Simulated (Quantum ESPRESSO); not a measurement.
Input of a Quantum ESPRESSO 7.5 run:

File pw.in:

```
&CONTROL
  calculation = 'scf'
  prefix = 'pwscf'
  outdir = './tmp'
  pseudo_dir = './pseudo'
  tprnfor = .true.
  tstress = .true.
  disk_io = 'nowf'
/
&SYSTEM
  ibrav = 0
  nat = 2
  ntyp = 2
  ecutwfc = 60
  nbnd = 26
  occupations = 'smearing'
  smearing = 'fd'
  degauss = 0.00367493
/
&ELECTRONS
  conv_thr = 4d-10
  electron_maxstep = 120
  mixing_beta = 0.5
/
ATOMIC_SPECIES
Ag   107.8682 Ag_ONCV_PBE-1.0.oncvpsp.upf
Rh   102.9055 Rh_ONCV_PBE-1.0.oncvpsp.upf
CELL_PARAMETERS angstrom
   2.7775881998    0.0000000000    0.0000000000
  -1.3887940999    2.4054619423    0.0000000000
   0.0000000000    0.0000000000    4.8086020000
ATOMIC_POSITIONS crystal
Ag    -0.0272880000   -0.0047970000    0.5034490000
Rh     0.6713290000    0.3145220000   -0.0088590000
K_POINTS automatic
11 11 6 0 0 0
```

Potentials or basis: SSSP 1.3 efficiency PBE.

Launch:

```sh
$ OMP_NUM_THREADS=1 pw.x -in pw.in > pw.out
```

(1) Predict the band gap on the k mesh.

(2) What does it give for the pressure?

Answers

(1) none (metal or under the smearing width).

(2) -2.3 GPa.

Run time: a run of the PBE single point behind this (2 atoms in its input) took 1.8 min (wall time) on one thread of AMD EPYC 7R13 (Zen 3). The host was shared, so the time is rough.
